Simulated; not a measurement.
Theory: DFT PBE, scalar-relativistic, plane waves, PAW. Settings: cutoff 420 eV, Γ-centred meshes spaced at most about 0.3 Å⁻¹, and about 0.25 Å⁻¹ or finer for metals (2π included), Gaussian smearing. No spin polarisation.

Temperature and zero-point effects are left out.

Two forms of LaPt2 were relaxed alike.

A.

```yaml
crystal:
  lattice:
    - [0.00000, 3.93082, 3.93082]
    - [3.93082, 0.00000, 3.93082]
    - [3.93082, 3.93082, 0.00000]
  atoms:
    - { symbol: La, position: [0.00000, 0.00000, 0.00000] }
    - { symbol: La, position: [0.25000, 0.25000, 0.25000] }
    - { symbol: Pt, position: [0.62500, 0.62500, 0.62500] }
    - { symbol: Pt, position: [0.12500, 0.62500, 0.62500] }
    - { symbol: Pt, position: [0.62500, 0.62500, 0.12500] }
    - { symbol: Pt, position: [0.62500, 0.12500, 0.62500] }
```

B.

```yaml
crystal:
  lattice:
    - [4.51134, 0.00000, 0.00000]
    - [-2.25567, 3.90694, 0.00000]
    - [0.00000, 0.00000, 3.96055]
  atoms:
    - { symbol: La, position: [0.00000, 0.00000, 0.00000] }
    - { symbol: Pt, position: [0.33333, 0.66667, 0.50000] }
    - { symbol: Pt, position: [0.66667, 0.33333, 0.50000] }
```

Problem. Which form is favoured at zero pressure, and by what margin per atom?

Solution. A is lower, by 89 meV/atom. A has the cubic Laves (C15) type, space group Fd-3m (No. 227), 20.2 Å³/atom and no gap on its mesh; B has the AlB2 type, space group P6/mmm (No. 191), 23.3 Å³/atom and no gap. Counting all near atoms (those within 1.25 times the shortest distance at each site; a plus sign parts nearer from farther groups), A has La 16, Pt 6+6 and B has La 12+2, Pt 3. The denser one is the lower, and pressure would at first widen the difference. In A, La is surrounded by 12 Pt at 3.26 Å and 4 La at 3.40 Å; around Pt lie 6 Pt at 2.78 Å and 6 La at 3.26 Å. In B, La is surrounded by 12 Pt at 3.27 Å, 2 La at 3.96 Å and 6 La at 4.51 Å; Pt is surrounded by 3 Pt at 2.60 Å and 6 La at 3.27 Å. Origin: A, reached from a cell as deposited in COD, among other starts; B, invented.

Spin–orbit coupling, which can matter for Pt, is left out. Cells relaxed within their symmetry can be saddle points.
